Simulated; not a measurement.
What does this script print? It uses the DFT code, driven from Python.

`robust_kf.py`
```python
import dft as az


def main() -> None:
    cell = (
        az.Lattice.of((0.0, 2.67185, 2.67185), (2.67185, 0.0, 2.67185), (2.67185, 2.67185, 0.0))
        .atom('K', (0.0, 0.0, 0.0))
        .atom('F', (0.5, 0.5, 0.5))
    )

    base = (
        cell.calculation()
        .functional(az.Functional.PBE)
        .basis(41 * az.Ry)
        .kpoints(length=14)
        .occupations(az.OccupationsMethod.FIXED)
    )

    token = az.CancelToken()


    def watch(event):
        if event['event'] == 'scf_iter':
            row = event['data']
            print(f'iteration {row["iter"]:2d}  Harris-Foulkes {row["harris_foulkes_ev"]:.5f} eV  residual {row["dr2_ev"]:.2e} eV')
            if row['dr2_ev'] < 1e-2:
                token.cancel()


    try:
        base.session().plan().execute(on_event=watch, cancel=token)
        print('finished before the stop was seen')
    except az.CancelledError:
        print('stopped by the token')


if __name__ == '__main__':
    main()
```

Output of `python robust_kf.py`:
```text
iteration  1  Harris-Foulkes -2348.80098 eV  residual 1.49e-04 eV
stopped by the token
```

Total energies depend on the potentials; only differences at equal settings carry meaning. A total without «per atom» is that of the cell as typed. The starting cell is as deposited in a crystallographic database; the results hold for this polymorph, which needn't be the stable one. The whole script took 0.6 s on 1 thread of Arm Neoverse V2, with other jobs on the host, peak memory 0.29 GiB.

(Lines on the test bed's own set-up are left out of the output.)
